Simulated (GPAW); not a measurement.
# GeCN2 (P1) in GPAW: single point with PBEsol

Aim: the single point of GeCN2 with PBEsol.

All numbers are computed with GPAW 26.7.0; they aren't measurements. Logs are shortened: lines on timing, memory, paths and dates and some standing lists are left out, and cuts for length are marked. The log counts tension as positive stress, the text compression.

### 1 The cell of the first run

The typed cell holds 4 atoms: a = 5.340 Å, b = 5.340 Å, c = 5.340 Å, α = 39.26°, β = 39.26°, γ = 39.26°.

The cell comes from a database or a generator and needn't be the stable form of this composition.

### 2 Single point, PBEsol (atoms moved at random, drawn with an rms of 0.05 Å)

Contents of run.py:

```python
from ase import Atoms
from ase.dft.bandgap import bandgap
from ase.io import write
from ase.units import GPa
from ase.parallel import parprint
from gpaw import GPAW, PW, setup_paths

setup_paths.insert(0, '.')

atoms = Atoms(['Ge', 'N', 'N', 'C'],
              cell=[[1.7937903697, 1.0356453528, 4.9219572124],
                    [-1.7937903697, 1.0356453528, 4.9219572124],
                    [0.0, -2.0712907056, 4.9219572124]],
              scaled_positions=[[0.009964, 0.003749, -0.009796],
                                [0.573234, 0.587892, 0.585855],
                                [0.412248, 0.405376, 0.442451],
                                [0.494243, 0.514952, 0.488159]],
              pbc=True)

calc = GPAW(mode=PW(800),
            xc='PBEsol',
            kpts={'size': (9, 9, 9), 'gamma': True},
            occupations={'name': 'fermi-dirac', 'width': 0.05},
            nbands=20,
            convergence={'density': 1e-05, 'energy': 1e-05},
            maxiter=150,
            txt='gpaw.txt')
atoms.calc = calc
energy = atoms.get_potential_energy()
forces = atoms.get_forces()
stress = atoms.get_stress()
calc.write('gs.gpw')
write('result.traj', atoms)
parprint(f'Energy: {energy:.6f} eV')
parprint('Forces (eV/A):')
parprint(forces.round(4))
parprint('Stress (GPa):', (stress / GPa).round(3))
parprint('Fermi level:', round(calc.get_fermi_level(), 4), 'eV')
parprint(f'Gap: {bandgap(calc)[0]:.4f} eV, direct: {bandgap(calc, direct=True)[0]:.4f} eV')
```

Potentials or basis: PAW data sets generated in the run's folder for this functional, pw.

The run is started by

```sh
> gpaw-setup -f PBEsol C Ge N
> OMP_NUM_THREADS=1 mpirun -n 4 gpaw python run.py
```

gpaw.txt:

```text
__  _  _
 | _ |_)|_||  |
 |__||  | ||/\| - 26.7.0

Input parameters:
  mode=PW(ecut=800.0),
  convergence={'density': 1e-05, 'energy': 1e-05},
  kpts=MonkhorstPack(size=(9, 9, 9), gamma=True),
  maxiter=150,
  nbands=20,
  occupations=Occupations(name='fermi-dirac', width=0.05),
  xc=XC(name='PBEsol')

Diagonalizing LCAO Hamiltonian
Converting LCAO to pw mode

       N
       C

        N

        Ge

Atoms  # Å, Bohr magnetons
|   | symbol |         x |         y |        z |    initial magnetic moments |
|---|--------|-----------|-----------|----------|-----------------------------|
| 0 |     Ge |  0.011148 |  0.034492 | 0.019279 | ( 0.0000,  0.0000,  0.0000) |
| 1 |      N | -0.026293 | -0.010961 | 8.598566 | ( 0.0000,  0.0000,  0.0000) |
| 2 |      N |  0.012327 | -0.069676 | 6.202035 | ( 0.0000,  0.0000,  0.0000) |
| 3 |      C | -0.037148 |  0.034049 | 7.369912 | ( 0.0000,  0.0000,  0.0000) |

Unit cell  # Å
| periodic |         x |         y |        z |  lengths |    angles |
|----------|-----------|-----------|----------|----------|-----------|
|      yes |  1.793790 |  1.035645 | 4.921957 | 5.340029 | 39.256253 |
|      yes | -1.793790 |  1.035645 | 4.921957 | 5.340029 | 39.256253 |
|      yes |  0.000000 | -2.071291 | 4.921957 | 5.340029 | 39.256253 |

Number of symmetries: 1
Symmetry operations  # r_c * U_cc + t_c -> r_c
|   | kind |            matrix            |
|---|------|------------------------------|
| 0 |  E   |  1, 0, 0,  0, 1, 0,  0, 0, 1 |

BZ-sampling:
  Number of BZ points: 729
  Number of IBZ points: 365

  Monkhorst-Pack size: [9, 9, 9]
  Monkhorst-Pack shift: [0, 0, 0]

K-points  # in reciprocal-cell coordinates
|     |                                coordinates |     weight |
|-----|--------------------------------------------|------------|
|   0 | (  0.00000000,   0.00000000,   0.00000000) | 0.00137174 |
|   1 | (  0.00000000,   0.00000000,   0.11111111) | 0.00274348 |
|   2 | (  0.00000000,   0.00000000,   0.22222222) | 0.00274348 |
|   3 | (  0.00000000,   0.00000000,   0.33333333) | 0.00274348 |
|   4 | (  0.00000000,   0.00000000,   0.44444444) | 0.00274348 |
|   5 | (  0.00000000,   0.11111111,  -0.44444444) | 0.00274348 |
|   6 | (  0.00000000,   0.11111111,  -0.33333333) | 0.00274348 |
|   7 | (  0.00000000,   0.11111111,  -0.22222222) | 0.00274348 |
|   8 | (  0.00000000,   0.11111111,  -0.11111111) | 0.00274348 |
|   9 | (  0.00000000,   0.11111111,   0.00000000) | 0.00274348 |
| ... |                                            |            |
| 364 | (  0.44444444,   0.44444444,   0.44444444) | 0.00274348 |

Plane wave coefficients: 2839
Cutoff: 800.0 eV

Spin-components: 1 (collinear spins)
Bands:           20
Projectors:      20
Spin-degeneracy: 2
Datatype:        complex128

Parallelization:
  kpt:    4
  domain: 1
  band:   1

Density:
  Valence electrons: 18.0
  Components: 1
  Grid points: [35 35 35]
  Charge: 0.0  # |e|

Potential:
  Grid points: [35 35 35]

species:
  Ge:
    name:    Germanium
    Z:       32.0
    valence: 4
    core:    28
    charge:  0.0  # [|e|]
    compensation charges:
      type: gauss
      rc: 0.32  # [Å]
      lmax: 2
    cutoffs:
      filter: 1.77  # [Å]
      core: 3.42  # [Å]
    projectors
    | kind |    occ | energy [eV] | rcut [Å] |
    |------|--------|-------------|----------|
    |   4s |  2.000 |     -11.738 |    1.005 |
    |   4p |  2.000 |      -3.898 |    1.005 |
    |    s |        |      15.473 |    1.005 |
    |    p |        |      23.314 |    1.005 |
    |    d |        |       0.000 |    1.005 |

    Using partial waves for Ge as LCAO basis

  N:
    name:    Nitrogen
    Z:       7.0
    valence: 5
    core:    2
    charge:  0.0  # [|e|]
    compensation charges:
      type: gauss
      rc: 0.18  # [Å]
      lmax: 2
    cutoffs:
      filter: 1.11  # [Å]
      core: 0.96  # [Å]
    projectors
    | kind |    occ | energy [eV] | rcut [Å] |
    |------|--------|-------------|----------|
    |   2s |  2.000 |     -18.455 |    0.603 |
    |   2p |  3.000 |      -7.035 |    0.529 |
    |    s |        |       8.756 |    0.603 |
    |    p |        |      20.177 |    0.529 |
    |    d |        |       0.000 |    0.577 |

    Using partial waves for N as LCAO basis

  C:
    name:    Carbon
    Z:       6.0
    valence: 4
    core:    2
    charge:  0.0  # [|e|]
    compensation charges:
      type: gauss
      rc: 0.20  # [Å]
      lmax: 2
    cutoffs:
      filter: 1.14  # [Å]
      core: 1.14  # [Å]
    projectors
    | kind |    occ | energy [eV] | rcut [Å] |
    |------|--------|-------------|----------|
    |   2s |  2.000 |     -13.648 |    0.635 |
    |   2p |  2.000 |      -5.232 |    0.635 |
    |    s |        |      13.563 |    0.635 |
    |    p |        |      21.979 |    0.635 |
    |    d |        |       0.000 |    0.635 |

    Using partial waves for C as LCAO basis

Reference energy: -61030.662083  # eV

eigensolver:
  PPCG
  Converge bands: occupied
  niter=2

density mixing:
  MSR1-Mixer
  Pratt-step length: 0.05
  Maximum mixing coefficient: 0.75
  Old densities: 10
  SVD Regularization: 0.005
  Good broyden scale: 1.0
  Trust region scale: 1.0
  Backstep threshold: 4.0
  History deletion threshold: 6.0
  Fourier metric: weight=20.0, sigma=0.015

occupation numbers:
  Fermi-Dirac:
    width: 0.0500  # eV

poisson solver:
  ecut: 6400.0  # eV

xc functional:
  name: PBEsol with 2 nearest neighbor stencil

convergence criteria:
- Maximum integral of absolute [dens]ity change: 1e-05 electrons / valence electron
- Maximum [total energy] change in last 3 cyles: 1e-05 eV / valence electron
- Maximum integral of absolute [eigenst]ate change: 4e-08 eV^2 / valence electron
maximum number of iterations: 150

SCF iterations
|iter     | |      energy | eigst |  dens |
|---------|-|-------------|-------|-------|
|iter:   1| |  -34.062875 | +0.47 |       |
|iter:   2| |  -33.220412 | -1.54 | -0.69 |
|iter:   3| |  -30.546179 | -0.82 | -0.74 |
|iter:   4| |  -30.507703 | -2.51 | -1.42 |
|iter:   5| |  -30.505166 | -2.75 | -1.78 |
|iter:   6| |  -30.502076 | -3.53 | -2.12 |
|iter:   7| |  -30.502099 | -4.62 | -2.61 |
|iter:   8| |  -30.502046c| -5.31 | -2.89 |
|iter:   9| |  -30.502048c| -6.48 | -3.58 |
|iter:  10| |  -30.502049c| -7.58c| -4.03 |
|iter:  11| |  -30.502049c| -7.99c| -4.90 |
|iter:  12| |  -30.502049c| -8.72c| -5.40c|

Converged in 12 steps
Energy contributions relative to reference atoms: (reference = -61030.662083)

Energy contributions:
  Kinetic:          34.408211
  Coulomb:         -35.291350
  Zero:              0.201293
  External:          0.000000
  Xc:              -29.820202
  Entropy:          -0.000000
  Spinorbit:         0.000000
  ----------------------------
  Free energy:     -30.502049
  Extrapolated:    -30.502049

dipole moment: (0.117539, -13.207473, -15.971317)  # |e|*Ang

Fermi level: 5.060
Eigenvalues  # (at kpt = [0.000, 0.000, 0.000])
| band index |      eig [eV] | occ [0-2] |
|------------|---------------|-----------|
|          0 |       -14.960 |     2.000 |
|          1 |       -12.675 |     2.000 |
|          2 |        -6.080 |     2.000 |
|          3 |        -0.988 |     2.000 |
|          4 |        -0.912 |     2.000 |
|          5 |        -0.873 |     2.000 |
|          6 |         2.533 |     2.000 |
|          7 |         2.742 |     2.000 |
|          8 |         2.795 |     2.000 |
|          9 |         7.098 |     0.000 |
|         10 |         7.800 |     0.000 |
|         11 |         8.018 |     0.000 |
|         12 |         9.389 |     0.000 |
|         13 |        11.996 |     0.000 |
|         14 |        12.412 |     0.000 |
|         15 |        14.766 |     0.000 |
|         16 |        15.127 |     0.000 |
|        ... |               |           |
|         19 |        18.780 |     0.000 |

Gap: 1.092 eV
Transition (v -> c):
  (s=0, k=358, n=8, [0.44, 0.44, -0.22]) -> (s=0, k=364, n=9, [0.44, 0.44, 0.44])
Direct/indirect transitions are different
Direct gap: 1.842 eV
Transition at: (s=0, k=356, n=8, [0.44, 0.44, -0.44])

Forces  # eV/Ang
|        x |        y |        z |
|----------|----------|----------|
|  0.04190 |  0.02352 | -0.49250 |  # Ge   0
| -0.14981 |  0.34541 |  1.89495 |  # N    1
| -0.01601 |  0.10565 | -5.78292 |  # N    2
|  0.12393 | -0.47461 |  4.38044 |  # C    3

Stress tensor  # eV/Ang^3
|         x |         y |         z |
|-----------|-----------|-----------|
|  0.030525 | -0.000677 |  0.005626 |
| -0.000677 |  0.026987 | -0.011938 |
|  0.005626 | -0.011938 | -0.121645 |

# Writing to gs.gpw (mode='')
```

Run time: 6.3 min. Hardware: 4 MPI ranks of Intel Xeon at 2.50GHz (Skylake/Cascade Lake), shared host; peak memory 0.37 GiB.

Results:

| Property | Result |
| --- | --- |
| Free energy | -30.5020 eV |
| Pressure | 3.4 GPa |
| Largest force | 5.784 eV/Å |
| Band gap on the k mesh | 1.09 eV, indirect (least direct gap 1.84 eV) |

Forces in eV/Å, atoms in the order of the input:
```
Ge   0.042  0.024 -0.492
N   -0.150  0.345  1.895
N   -0.016  0.106 -5.783
C    0.124 -0.475  4.380
```

Levels at points of the mesh, in eV from the valence-band top:
| k point | band 6 | band 7 | band 8 | band 9 | band 10 | band 11 | band 12 | band 13 |
| --- | --- | --- | --- | --- | --- | --- | --- | --- |
| (0.00, 0.00, 0.00) | -5.35 | -1.95 | -1.74 | -1.69 | 2.62 | 3.32 | 3.54 | 4.91 |

Caveat: an odd mesh through Γ misses points on the zone boundary, where band edges often lie; the program warned that so skewed a cell can give wrong results.
